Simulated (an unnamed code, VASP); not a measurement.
## One calculation of CoH, two programs

```
CELL_PARAMETERS angstrom
0.00000 1.84296 1.84296
1.84296 0.00000 1.84296
1.84296 1.84296 0.00000
ATOMIC_POSITIONS crystal
Co 0.00000 0.00000 0.00000
H 0.50000 0.50000 0.50000
```

The cell comes from a database or a generator and needn't be the stable form of this composition.

Alike in both runs: task single point; functional PBEsol; k mesh 8 × 8 × 8; occupations gaussian, width 0.1 eV; collinear spin.

```csv
,VASP,unnamed code
version,VASP 6.6.1,unnamed code
potentials or method,"VASP PAW PBE potentials, release 64 (Co, H)","scalar-relativistic, plane waves, PAW"
plane-wave cutoff (eV),520,420
valence electrons in the cell,10,18
```

The unnamed code gave:

| Quantity | Value |
| --- | --- |
| gap on the k mesh at the Fermi level (eV) | none |
| pressure (GPa) | -6.0 |
| net moment per atom (μB) | 0.59 |
| size of the moment on the site where the two differ most (μB) | 1.17 |

**Question.** What did VASP give for the same quantities?

**Answer.** gap on the k mesh at the Fermi level (eV): none; pressure (GPa): -6.4; net moment per atom (μB): 0.58; size of the moment on the site where the two differ most (μB): 1.20.

Site moments also hang on the region over which each program counts them. A gap of «none» marks a metal or a gap that the smearing closes. The two sets of potentials don't hold the same shells in valence.

Caveats: the k mesh is coarse (spacing up to 0.37 Å⁻¹), so the values aren't converged; the PAW data sets were made with another functional, which shifts forces and pressure a little (VASP).

Cost of the runs:

|  | VASP | unnamed code |
| --- | --- | --- |
| wall time | not given | 1.2 s |
| run on | 1 core | 1 thread |
| processor | AMD EPYC 7R43 (Zen 3) | Arm Neoverse V2 |
| launch command | `mpirun -np 1 vasp_std > vasp.out` | `dft run input.yaml --threads 1 --pin off --max-ram 2560MiB --backend cpu --events-out ev --progress --plain --runs-dir out` |

Each time is that of a single run on a host shared with other jobs, which can slow it. A run may also have computed things that aren't shown. The unnamed code was a development build. These times show the scale of the cost.
